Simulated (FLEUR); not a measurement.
Crystal: FeSi2 (Linzhiite).

```
CELL_PARAMETERS angstrom
2.68400 0.00000 0.00000
0.00000 2.68400 0.00000
0.00000 0.00000 5.12800
ATOMIC_POSITIONS crystal
Fe 0.00000 0.00000 0.00000
Si 0.50000 0.50000 0.73000
Si 0.50000 0.50000 0.27000
```

Base run:

```yaml
Program: FLEUR MaX-R8.1 (later development tree)
Functional: LDA
Potentials_or_basis: all-electron
Basis: FLAPW
Kmax: 5.13 1/bohr
k_mesh: 8 × 8 × 4
Occupations: fermi-dirac, width 0.05 eV
Spin: collinear spin, ferromagnetic start
Starting_moments: "[3.0, 0.0, 0.0] μB"
Hubbard_terms: Fe d U = 8 eV
```

Its results: band gap on the k mesh none (metal or under the smearing width); net moment 2.16 μB per cell; site moments Fe +2.36; Si -0.05 μB.

Question: The run is repeated on the same cell with these changes: hubbard terms from Fe d U = 8 eV to Fe d U = 5 eV. What comes out?

Answer: Band gap on the k mesh none (metal or under the smearing width); net moment 1.62 μB per cell; site moments Fe +1.83; Si -0.05 μB.

Caveats: the U is typed as a test and isn't derived for this compound.

Of two timed runs behind this (LDA+U single point; inputs of 3 atoms), the shorter took 5.8 min of wall time and the longer 6.1 min, on one thread of Arm Neoverse V2. Launch command: `inpgen -f crystal.txt -profile fastHighL; fleur_MPI`. The hosts were shared with other jobs, which can slow a run.
